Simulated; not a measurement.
## Gradients around a point defect in LiF with Sr replacing Li

Defect: Sr replacing Li, cell charge +1, 54 atoms; a supercell of LiF (rock salt type, Fm-3m) built from a structure deposited in the COD, with the ions relaxed around the defect (PBE).

```cif
data_structure
_symmetry_space_group_name_H-M 'P 1'
_symmetry_Int_Tables_number 1
_cell_length_a 8.5447
_cell_length_b 8.5447
_cell_length_c 8.5447
_cell_angle_alpha 60.000
_cell_angle_beta 60.000
_cell_angle_gamma 60.000
_cell_volume 441.14
loop_
_atom_site_label
_atom_site_type_symbol
_atom_site_fract_x
_atom_site_fract_y
_atom_site_fract_z
_atom_site_occupancy
Sr1 Sr 0.00000 0.00000 0.00000 1
Li2 Li 0.00000 0.00000 0.35011 1
Li3 Li 0.00000 0.00000 0.64989 1
Li4 Li 0.00000 0.35011 0.00000 1
Li5 Li 0.99814 0.33395 0.33395 1
Li6 Li 0.00000 0.35011 0.64989 1
Li7 Li 0.00000 0.64989 0.00000 1
Li8 Li 0.00000 0.64989 0.35011 1
Li9 Li 0.00186 0.66605 0.66605 1
Li10 Li 0.35011 0.00000 0.00000 1
Li11 Li 0.33395 0.99814 0.33395 1
Li12 Li 0.35011 0.00000 0.64989 1
Li13 Li 0.33395 0.33395 0.99814 1
Li14 Li 0.33395 0.33395 0.33395 1
Li15 Li 0.33836 0.33836 0.66164 1
Li16 Li 0.35011 0.64989 0.00000 1
Li17 Li 0.33836 0.66164 0.33836 1
Li18 Li 0.33836 0.66164 0.66164 1
Li19 Li 0.64989 0.00000 0.00000 1
Li20 Li 0.64989 0.00000 0.35011 1
Li21 Li 0.66605 0.00186 0.66605 1
Li22 Li 0.64989 0.35011 0.00000 1
Li23 Li 0.66164 0.33836 0.33836 1
Li24 Li 0.66164 0.33836 0.66164 1
Li25 Li 0.66605 0.66605 0.00186 1
Li26 Li 0.66164 0.66164 0.33836 1
Li27 Li 0.66605 0.66605 0.66605 1
F28 F 0.16557 0.16557 0.16557 1
F29 F 0.16557 0.16557 0.50328 1
F30 F 0.18605 0.18605 0.81395 1
F31 F 0.16557 0.50328 0.16557 1
F32 F 0.16690 0.50000 0.50000 1
F33 F 0.16690 0.50000 0.83310 1
F34 F 0.18605 0.81395 0.18605 1
F35 F 0.16690 0.83310 0.50000 1
F36 F 0.18605 0.81395 0.81395 1
F37 F 0.50328 0.16557 0.16557 1
F38 F 0.50000 0.16690 0.50000 1
F39 F 0.50000 0.16690 0.83310 1
F40 F 0.50000 0.50000 0.16690 1
F41 F 0.50000 0.50000 0.50000 1
F42 F 0.50000 0.50000 0.83310 1
F43 F 0.50000 0.83310 0.16690 1
F44 F 0.50000 0.83310 0.50000 1
F45 F 0.49672 0.83443 0.83443 1
F46 F 0.81395 0.18605 0.18605 1
F47 F 0.83310 0.16690 0.50000 1
F48 F 0.81395 0.18605 0.81395 1
F49 F 0.83310 0.50000 0.16690 1
F50 F 0.83310 0.50000 0.50000 1
F51 F 0.83443 0.49672 0.83443 1
F52 F 0.81395 0.81395 0.18605 1
F53 F 0.83443 0.83443 0.49672 1
F54 F 0.83443 0.83443 0.83443 1
```

Atoms are numbered from 1 in the order listed; like atoms form one site, named after its first atom.

The defect sits at fractional position (0.0000, 0.0000, 0.0000).

Level of theory: DFT, PBE, plane waves and PAW, scalar-relativistic, 420 eV cutoff, Γ-centred 3×3×3 k-points, Fermi–Dirac smearing 0.01 eV, cell charge +1.

Conventions: |V_zz| ≥ |V_yy| ≥ |V_xx|, η = (V_xx − V_yy)/V_zz, C_Q = eQV_zz/h.

Moments used: Q(87Sr) = 305.0 mb; Q(7Li) = -40.10 mb. A dash for C_Q marks nuclei without such a moment.

(1) List the sites by distance from the defect with their parameters.

Answers

(1) The run is not spin-polarised.

| site | atoms alike | distance (Å) | V_zz (10²¹ V/m²) | η | C_Q (MHz) |
| --- | --- | --- | --- | --- | --- |
| Sr | 1 | 0.00 | 0.00 | – | 0 |
| F30 | 6 | 2.25 | -1.71 | 0.00 | – |
| Li2 | 12 | 2.99 | 0.12 | 0.42 | -0.116 |
| F28 | 8 | 3.47 | 0.29 | 0.00 | – |
| Li15 | 6 | 4.09 | -0.054 | 0.00 | 0.052 |
| F32 | 12 | 4.50 | -1.33 | 0.46 | – |
| Li5 | 8 | 4.93 | -0.005 | 0.00 | 0.005 |
| F41 | 1 | 6.04 | 0.00 | – | – |

In the pure host every site is cubic and has no gradient, so all of these come from the defect and its images; values under about 0.05 can also be noise of the relaxation.

The impurity has 6 F at 2.25 Å.

The defect repeats with the cell of 54 atoms, so it feels its images. F32, Li5 and F41 lie about as near to a second image as to the first, so V_zz and η there (zeros too) aren't those beside a lone defect. The relaxation keeps the site symmetry m-3m of the start, so the impurity can't leave its site; a start off the site could end lower. A uniform background compensates the cell's charge. Without spin–orbit coupling (the program notes it for Sr) the gradients can shift by some per cent, and by up to a factor of two, as the program warns. With these PAW files V_zz is typically within 2 to 3 % of all-electron values, but misses above 10 % occur on Li. The cell keeps the host's lattice, and with the defect in it the PBE pressure is 10 GPa (in a charged cell this depends on the convention for the mean potential).

The relaxation (6 steps) took 2.9 min of wall time (2.9 min of CPU time) and 1 GiB at its peak, on 1 thread of Arm Neoverse V1 (aarch64; 8 cores open to the job, memory cap 3.0 GiB, no GPU), a shared host with a load of 0.4 a core.
